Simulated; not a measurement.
ZnCdS$_{2}$: moving Cd off its site

ZnCdS$_{2}$, P3m1, a = 4.011 Å, c = 6.631 Å (as given, not relaxed at this level: -5.5 GPa, forces to 0.07 eV/Å). The structure is a Materials Project entry; whether it is the stable form wasn't checked. The program: LDA, PAW, 420 eV, Γ-centred 9×9×4 mesh on 4 atoms, Gaussian smearing 0.05 eV; no spin polarisation.

```xyz
4
Lattice="4.0108 0.0000 0.0000 -2.0054 3.4735 0.0000 0.0000 0.0000 6.6306" Properties=species:S:1:pos:R:3 pbc="T T T"
Zn    0.0000    0.0000    6.6290
Cd    0.0000    2.3156    3.3526
S     0.0000    2.3156    5.9146
S     0.0000    0.0000    2.3512
```

Atom 2 (Cd) moves by x along the unit vector (0.707, -0.707, 0.000), with its periodic images; all else is held. y is the free energy of the cell over the start, F the force along the path summed over the moved atoms.

```tsv
x (Å)	y (meV)	F (eV/Å)
-0.500	927.9	4.74
-0.250	179.1	1.60
0.000	0.0	0.00
0.125	33.5	-0.52
0.375	268.2	-1.33
0.500	?	?
```

**Question.** Fit y = c2 x² + c3 x³ + c4 x⁴ to the energies of the other rows, give the force constant, and predict energy and force of the missing row.

**Answer.** Least squares on the rows shown. y = 2287.7 x² − 1799.8 x³ + 2095.6 x⁴. The force constant is 2 c2 = 4.58 eV/Å², for the cell as given, at -5.5 GPa (for all images moving together, not for a lone atom). The force −dy/dx at the missing row is -1.99 eV/Å (computed -1.71). At x = 0.500 the fit asked for gives 477.9 meV. The run gave 458.5 meV, so the fit is 19.4 meV too high, 2.1 % of the span of the series, against an rms of 0.4 meV on the fitted rows. The row lies outside the fitted range. With a term in x⁵ added, a fit to the same known rows (none to spare) predicts 457.8 meV, so most of the miss is curvature that the known rows already hold.

Cost: 6 of the runs behind this (LDA single point; inputs of 4 atoms) took 2.5 to 8.7 s of wall time each (median 8.6 s), on one thread (processor not recorded). The program was a development build.
